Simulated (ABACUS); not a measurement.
The system is AgI.

```
I Ag
1.0
     0.00000    3.23650    3.23650
     3.23650    0.00000    3.23650
     3.23650    3.23650    0.00000
I Ag
1 1
Direct
  0.75000 0.75000 0.75000
  0.00000 0.00000 0.00000
```

Measurements of this composition are mostly on another form, of space group No. 229.

| Item | Value |
| --- | --- |
| Program | ABACUS 3.10.1 |
| Task | single point |
| Functional | PBE |
| Potentials or basis | PseudoDojo NC SR 0.4.1 PBE standard |
| Cutoff | 1116 eV |
| Density cutoff | 4463 eV |
| Basis | plane waves |
| k mesh | 7 × 7 × 7 |
| Occupations | fermi-dirac, width 0.05 eV |
| Spin | no spin polarisation |

On this cell: pressure 2.3 GPa; largest force zero by symmetry; band gap on the k mesh 1.34 eV, direct.

The same run follows on a disturbed copy (atoms moved at random, drawn with an rms of 0.05 Å):

```
CELL_PARAMETERS angstrom
0.00000 3.23650 3.23650
3.23650 0.00000 3.23650
3.23650 3.23650 0.00000
ATOMIC_POSITIONS crystal
I 0.75007 0.75306 0.74668
Ag 0.00024 0.99459 0.99111
```

**Question.** What changes?

**Answer.** The energy moves by +2.2 meV/atom; pressure 2.3 GPa; largest force 0.163 eV/Å; band gap on the k mesh 1.31 eV, direct.

Forces on the atoms (eV/Å):
```
I   -0.127 -0.062 -0.082
Ag   0.127  0.062  0.082
```

Stress tensor (GPa, compression positive):
```
2.30 0.35 0.25
0.35 2.32 0.55
0.25 0.55 2.32
```

Caveats: spin-orbit coupling is left out, which moves the levels of the heavy elements.

Of two timed runs behind this (PBE single point; inputs of 2 atoms), the shorter took 19 s of wall time and the longer 94 s, on 4 MPI ranks of AMD EPYC 7R43 (Zen 3). Launch command: `OMP_NUM_THREADS=1 mpirun -np 4 abacus > log`. The hosts were shared, so the times are rough.
